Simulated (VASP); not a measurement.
The system is TaS2.

```
Ta S
1.0
     3.33852    0.00000    0.00000
    -1.66926    2.89124    0.00000
     0.00000    0.00000   12.55107
Ta S
2 4
Cartesian
  0.0000 0.0000 9.4133
  0.0000 0.0000 3.1378
  0.0000 1.9275 4.6874
  1.6693 0.9637 10.9630
  1.6693 0.9637 7.8637
  0.0000 1.9275 1.5881
```

The cell is a database's computed one.

- Program: VASP 6.6.1
- Task: relaxation of cell and atoms
- Functional: PW91
- Potentials or basis: VASP PAW PBE potentials, release 64 (Ta_pv, S)
- Cutoff: 600 eV
- k mesh: 9 × 9 × 3
- Occupations: fermi-dirac, width 0.05 eV
- Spin: no spin polarisation

At the start: pressure 1.9 GPa; volume 20.19 Å³/atom.

**Question.** Where does the relaxation end?

**Answer.** Over 23 steps the energy falls by 5.4 meV/atom and the volume is 22.19 Å³/atom (+9.9 %); space group P6_3/mmc (No. 194, to 0.05 Å).

Step by step:
```tsv
step	energy change (eV)	largest force (eV/Å)	pressure (GPa)	volume (Å³)
1	0.0000	0.2452	1.87	121.15
2	0.0260	0.5658	-3.15	125.32
3	-0.0117	0.0567	-0.02	122.62
4	-0.0117	0.0510	0.01	122.59
5	-0.0129	0.0630	0.10	122.66
6	-0.0140	0.0811	0.23	122.77
7	-0.0148	0.0782	0.19	122.98
8	-0.0172	0.0685	0.10	123.59
9	-0.0208	0.0486	-0.10	124.83
10	-0.0237	0.0028	-0.42	127.32
11	-0.0243	0.0038	-0.37	127.47
12	-0.0260	0.0250	-0.20	127.92
13	-0.0283	0.0695	0.16	128.83
14	-0.0280	0.1685	0.91	130.63
15	-0.0288	0.1320	0.61	129.92
16	-0.0299	0.1056	0.52	130.45
17	-0.0311	0.0684	0.40	131.20
18	-0.0321	0.0010	0.17	132.69
19	-0.0321	0.0114	0.14	132.90
20	-0.0322	0.0145	0.10	133.01
21	-0.0323	0.0251	-0.13	133.36
22	-0.0323	0.0222	-0.10	133.26
23	-0.0323	0.0193	-0.04	133.16
```

Final structure:
```
Ta S
1.0
     3.34591    0.00000    0.00000
    -1.67295    2.89764    0.00000
     0.00000    0.00000   13.73496
Ta S
2 4
Direct
  0.00000 0.00000 0.75000
  0.00000 0.00000 0.25000
  0.33333 0.66667 0.36387
  0.66667 0.33333 0.86387
  0.66667 0.33333 0.63613
  0.33333 0.66667 0.13613
```

Caveat: the PAW data sets were made with another functional, which shifts forces and pressure a little; this functional lacks dispersion, which binds the layers, so the pressure and a relaxed spacing across them are unreliable.

The PW91 cell relaxation behind this (6 atoms in its input) took 19 min of wall time on one MPI rank of AMD EPYC 7R43 (Zen 3). Launch command: `mpirun -np 1 vasp_std > vasp.out`. The host was shared, so the time is rough.
